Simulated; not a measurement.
# Ni (Im-3m): further runs

The runs below take Ni through single point, with PBEsol.

Program: an electronic-structure code. These are calculated values, not measurements. Logs are shortened: lines on timing, memory, paths and dates and some standing lists are left out, and cuts for length are marked.

## 1. The structure

It takes space group Im-3m (No. 229, cubic). The conventional cell has a = 2.767 Å, b = 2.767 Å, c = 2.767 Å, α = 90.00°, β = 90.00°, γ = 90.00°. Around Ni (site symmetry m-3m) lie 8 Ni at 2.40 Å.

This isn't the form of Ni at room conditions, which is fcc.

## 2. Single point, PBEsol, collinear spin, ferromagnetic start

Input file input.yaml:

```yaml
crystal:
  lattice:
    - [-1.38371547, 1.38371547, 1.38371547]
    - [1.38371547, -1.38371547, 1.38371547]
    - [1.38371547, 1.38371547, -1.38371547]
  atoms:
    - { symbol: Ni, position: [0.0, 0.0, 0.0], spin: 1.0 }
kpoints:
  mp_grid: { grid: [13, 13, 13] }
scf:
  occupations: { method: fermi_dirac, width: 0.05 }
hamiltonian:
  xc: pbesol
  pseudopotentials: { kind: all_electron, lapw: { basis_error: 0.001 } }
magnetization:
  spin_polarized: true
output:
  forces: true
  stress: true
  eigenvalues: true
```

Potentials or basis: all-electron LAPW, scalar-relativistic.

The run is started by

```bash
$ dft run input.yaml --threads 2 --pin off --max-ram 6144MiB --backend cpu --events-out ev --progress --plain --runs-dir out
```

Standard output:

```text
Warning: RAYON_NUM_THREADS=2 ignored (pool sized by the plan → 2); use --threads N
LAPW: plane waves up to 9.432 Å⁻¹, error target 1.0e-3 eV per atom; small_component_spin mean_spin; Ni in spheres of 1.198 Å, 18 of its electrons in bands, Dirac shells [] (how accurate: hamiltonian.pseudopotentials.lapw.basis_error, Limitations)
Engine: dft, aarch64-unknown-linux-gnu
Pseudopotentials: kind: all_electron
Pseudopotential: Ni, LAPW, valence charge 18, lapw/all_electron/scalar/gaussian/Ni, Koelling and Harmon's equation, gaussian nucleus
Functional definition: PBEsol
  exchange = pbesol_x
  correlation = pbesol_c
Crystal: 1 atoms, lattice volume = 10.597 Å³
Basis set: ecut = 338.95316234679456 eV, 141 PW (Γ), exchange–correlation at level 2
Bands: 14, of which v1, the nominal top of the filled ones, is band 9 counted from 1 (8 counted from 0)
Symmetry: 48 space group operations
Space group: Im-3m (ITA 229), of the structure as read, at distance tolerance 2.2e-5 Å
Magnetic group: BNS 229.140 (UNI 1642), of the structure as read, at distance tolerance 2.2e-5 Å
k-points: 84 of 2197
Non-local potential: Ni, projectors of the file, none
Initial density: superposition of atomic densities (chi_scale 0.1, normalization cell)
Starting moments: Σ|m| = 1 μB on 1 of 1 site
Initial wavefunctions: plane waves of lowest kinetic energy (no species holds an atomic orbital)
Functional: x = pbesol(κ = 0.804, μ = 0.12345679012345678), c = pbesol(β = 0.046)
iter 1 solved again at ethr=1.87e-6 eV; its pass at ethr=1.00e-1 eV (dr2=3.36e-4 eV) is discarded
SCF iter   1: F=—  HF=-41348.014440 eV  |F-HF|=—  |Δ(HF+E_count)|=         —  Δρ=1.89e-2 (↑1.83e-2 ↓1.89e-2)  dr2=3.15e-4  dr2_m=3.36e-2  M=0.636 μB ∫|m|=0.663 μB  β_m=0.30  ethr=1.87e-6  ⟨swp⟩=4.3  Hψ=20150  notcnv=0
Mixer restart at iter 1: flushing history
preconditioner: auto → none  [metal: Δε(μ)=0.002 eV  Ē_g=17.199 eV  σ=0.050 eV  W_gap=0.01  n_scr=0 (ndim 8)  ℏωp=36.1 eV  f_vac=0.000  D(μ)=1.94/eV (n_scr^D=42)]
SCF iter   2: F=—  HF=-41348.017722 eV  |F-HF|=—  |Δ(HF+E_count)|=   3.28e-3  Δρ=1.36e-2 (↑1.35e-2 ↓1.36e-2)  dr2=6.19e-5  dr2_m=1.78e-2  M=0.626 μB ∫|m|=0.659 μB  β_m=0.65  ethr=1.75e-6  ⟨swp⟩=2.4  Hψ=6297  notcnv=0
SCF iter   3: F=—  HF=-41348.028895 eV  |F-HF|=—  |Δ(HF+E_count)|=   1.12e-2  Δρ=1.99e-3 (↑1.48e-3 ↓1.99e-3)  dr2=4.86e-4  dr2_m=6.66e-5  M=0.590 μB ∫|m|=0.643 μB  β_m=0.47  ethr=3.44e-7  ⟨swp⟩=3.0  Hψ=7624  notcnv=0
SCF iter   4: F=—  HF=-41348.022410 eV  |F-HF|=—  |Δ(HF+E_count)|=         —  Δρ=3.35e-4 (↑3.19e-4 ↓3.35e-4)  dr2=8.49e-6  dr2_m=6.84e-6  M=0.591 μB ∫|m|=0.645 μB  β_m=0.68  ethr=3.44e-7  ⟨swp⟩=3.0  Hψ=7079  notcnv=0
the basis was enlarged: its passes take 607.9 KiB over the memory plan, 2 of 2 planned eigensolver slots
iter 5 solved again at ethr=2.58e-9 eV; its pass at ethr=4.72e-8 eV (dr2=4.65e-7 eV) is discarded
SCF iter   5: F=—  HF=-41348.022428 eV  |F-HF|=—  |Δ(HF+E_count)|=   1.79e-5  Δρ=9.61e-5 (↑5.47e-5 ↓9.61e-5)  dr2=4.64e-7  dr2_m=3.99e-7  M=0.590 μB ∫|m|=0.646 μB  β_m=0.81  ethr=2.58e-9  ⟨swp⟩=2.0  Hψ=10831  notcnv=0
SCF iter   6: F=—  HF=-41348.022435 eV  |F-HF|=—  |Δ(HF+E_count)|=   7.60e-6  Δρ=1.66e-5 (↑1.66e-5 ↓1.51e-5)  dr2=3.90e-9  dr2_m=2.14e-8  M=0.590 μB ∫|m|=0.646 μB  β_m=0.91  ethr=2.58e-9  ⟨swp⟩=2.6  Hψ=6500  notcnv=0
SCF iter   7: F=—  HF=-41348.022436 eV  |F-HF|=—  |Δ(HF+E_count)|=   5.06e-7  Δρ=9.04e-7 (↑6.98e-7 ↓9.04e-7)  dr2=2.81e-11  dr2_m=4.26e-11  M=0.590 μB ∫|m|=0.646 μB  β_m=0.95  ethr=2.17e-11  ⟨swp⟩=3.0  Hψ=7092  notcnv=0
SCF iter   8: F=-41348.022436 eV  HF=-41348.022436 eV  |F-HF|=5.82e-11  |Δ(HF+E_count)|=   2.42e-9  Δρ=3.75e-7 (↑1.92e-7 ↓3.75e-7)  dr2=1.66e-12  dr2_m=7.80e-12  M=0.590 μB ∫|m|=0.646 μB  ethr=1.00e-12  ⟨swp⟩=2.0  Hψ=6206  notcnv=0
SCF 1 converged in 8 iterations: F = -41348.022436 eV  dr2 = 1.66e-12
SCF converged after 8 iterations
Magnetization: 0.5903 μB (9.2952 up, 8.7048 down)
Absolute magnetization: 0.6462 μB (∫|ρ↑−ρ↓|)
Spin contamination: 0.0048 ħ² per cell (⟨S²⟩ above its minimum at these occupations)
Per-site moments (μB) at R_I (Å): [(0.6111061203513906, 1.198332730772966)]
Free energy (F): -41348.022436 eV
Harris-Foulkes:  -41348.022436 eV  (|F-HF|=5.82e-11)
Internal energy: -41348.007382 eV  (E = F + TS)
E sigma→0 (E₀):  -41348.014909 eV
Entropy (-TS):   -0.015054 eV (-15.054 meV/atom)
Fermi energy:    18.576034 eV
--- Per-component energies (eV) ---
  E_band       = -272.883020
  E_kinetic    = 42005.105232
  E_xc         = -1695.452373
  E_electrostatic = -81657.660241  (all electrons and nuclei)
  E_smearing   = -0.015054  (= −TS)
  E_closure    = 0.000000  (closes the sum)
  E_atoms      = -41340.345444  (free atoms, spherical and without spin; not in F)
  Σ components = -41348.022436   (vs F -41348.022436, Δ=0.00e0)
  Basis errors (estimates in eV, not in F): energy 2.6e-4 per atom: plane waves 2.4e-4 (1.3e-4 summed), levels above the bands 7.3e-180, relativity 1.6e-8, radial functions 1.7e-5, core shells 9.1e-10; eigenvalues (radial functions only) 3.7e-5; not estimated: angular momenta, meshes, grids; target (lapw.basis_error) 1.0e-3; muffin-tin radii Ni 1.198 Å
--- Forces (eV/Å), atoms counted from 1 ---
  atom   1  Ni     0.00000000    -0.00000000     0.00000000
  max |Σ_I F_I| component: 3.45e-31 eV/Å
--- Stress (GPa, compression-positive) ---
       -2.434985      -0.000000      -0.000000
       -0.000000      -2.434985      -0.000000
       -0.000000      -0.000000      -2.434985
  P = ⅓ Tr σ = -2.4350 GPa (-24.350 kbar)
--- Band table (eV; the first three rows and the last of 168) ---
  k-point 0 ↑: bands = ["-84.5733", "-44.9599", "-44.9599", "-44.9599", "9.3756", "16.1924", "16.1924", "16.1924", "17.6647", "17.6647", "45.0293", "45.0293", "45.0293", "50.0127"]
  k-point 1 ↑: bands = ["-84.5709", "-44.9744", "-44.9649", "-44.9599", "9.6251", "16.1339", "16.1874", "16.3083", "17.6064", "17.6693", "43.1427", "44.5535", "44.7021", "48.5204"]
  k-point 2 ↑: bands = ["-84.5642", "-45.0145", "-44.9788", "-44.9597", "10.3506", "15.9740", "16.1529", "16.6393", "17.4892", "17.6848", "39.4255", "43.0157", "44.0380", "45.7675"]
  k-point 83 ↓: bands = ["-83.7416", "-44.4091", "-44.4068", "-44.4068", "14.6014", "14.6139", "18.9966", "18.9966", "19.0631", "27.5116", "28.6531", "28.6531", "34.5875", "35.2086"]
```

Wall time 7.5 s (2 threads of Arm Neoverse V1, shared host); peak memory 0.34 GiB.

What came out:

```
Free energy            : -41348.0224 eV
Pressure               : -2.4 GPa
Band gap on the k mesh : none (metal or under the smearing width)
Net moment             : 0.59 μB per cell
Absolute moment        : 0.65 μB per cell
Site moments           : Ni +0.61 μB
```

Levels at points of the mesh, in eV from the Fermi level:
Spin up:
```
           k point  band 5  band 6  band 7  band 8  band 9  band 10  band 11  band 12  band 13  band 14
(0.00, 0.00, 0.00)   -9.20   -2.38   -2.38   -2.38   -0.91    -0.91    26.45    26.45    26.45    31.44
```
Spin down:
```tsv
k point	band 7	band 8	band 9	band 10	band 11	band 12
(0.00, 0.00, 0.00)	-1.70	-1.70	-0.36	-0.36	26.39	26.39
```

## 3. Single point, PBEsol

input.yaml: that of step 2 with these lines changed.

```diff
@@ -6,3 +6,3 @@
   atoms:
-    - { symbol: Ni, position: [0.0, 0.0, 0.0], spin: 1.0 }
+    - { symbol: Ni, position: [0.0, 0.0, 0.0] }
 kpoints:
@@ -14,4 +14,2 @@
   pseudopotentials: { kind: all_electron, lapw: { basis_error: 0.001 } }
-magnetization:
-  spin_polarized: true
 output:
```

Potentials or basis: all-electron LAPW, scalar-relativistic.

The run is started by

```bash
$ dft run input.yaml --threads 2 --pin off --max-ram 6144MiB --backend cpu --events-out ev --progress --plain --runs-dir out
```

Run time: 3.1 s. Hardware: 2 threads of Arm Neoverse V1, shared host; peak memory 0.25 GiB.

It converged, with:

- Free energy: -41348.0112 eV
- Pressure: -4.5 GPa
- Band gap on the k mesh: none (metal or under the smearing width)

Levels at points of the mesh, in eV from the Fermi level:
| k point | band 6 | band 7 | band 8 | band 9 | band 10 | band 11 | band 12 | band 13 |
| --- | --- | --- | --- | --- | --- | --- | --- | --- |
| (0.00, 0.00, 0.00) | -2.00 | -2.00 | -2.00 | -0.58 | -0.58 | 26.46 | 26.46 | 26.46 |

Caveat: the run has no spin polarisation. Spin polarisation is off, so any magnetic state and its effect on volume and gap are missing.
